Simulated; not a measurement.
CuPd (Pm-3m), two-dimensional strain map

The calculation used DFT PBEsol, scalar-relativistic, plane waves, PAW. Cutoff 420 eV, Γ-centred 16×16×16 k-points, Gaussian smearing of 0.15 eV. No spin polarisation. Energies are free energies at this smearing, counted from the undisturbed cell; pressure is positive in compression.

Zero of the scan (as given, not relaxed at this level; it stands at -4.6 GPa, and it needn't be the usual structure):

```
Cu Pd
1.0
     2.98800    0.00000    0.00000
     0.00000    2.98800    0.00000
     0.00000    0.00000    2.98800
Cu Pd
1 1
Cartesian
  0.0000 0.0000 0.0000
  1.4940 1.4940 1.4940
```

The cell is strained by p along both x and y and by q along z, fractional coordinates fixed. Points are written (p, q).

p was sampled at -0.050, -0.025, 0.000, 0.025, 0.050 and q at -0.050, -0.025, 0.000, 0.025, 0.050.

**Question.** Where on the computed points is the energy highest, and how high?

**Answer.** At (0.050, 0.050): 181.0 meV/atom.

**Question.** Away from (0, 0), which computed point is lowest?

**Answer.** (0.000, -0.025): -4.5 meV/atom.

The map, in meV/atom:

```csv
p \ q,-0.050,-0.025,0.000,0.025,0.050
-0.050,134.1,81.4,44.4,20.2,7.0
-0.025,41.9,14.1,-0.1,-3.3,2.7
0.000,2.5,-4.5,0.0,13.9,35.5
0.025,5.0,15.2,35.2,63.0,97.2
0.050,40.1,64.7,97.5,136.7,181.0
```

Time and hardware: 25 of the runs behind this (PBEsol single point; inputs of 2 atoms) needed 4.4 to 17 s of wall time each (median 11 s), on one thread of Arm Neoverse V1. Launch command: `dft run input.yaml --threads 1 --pin off --max-ram 2560MiB --backend cpu --events-out ev --progress --plain --runs-dir out`. The hosts were shared with other jobs. The program was a development build.
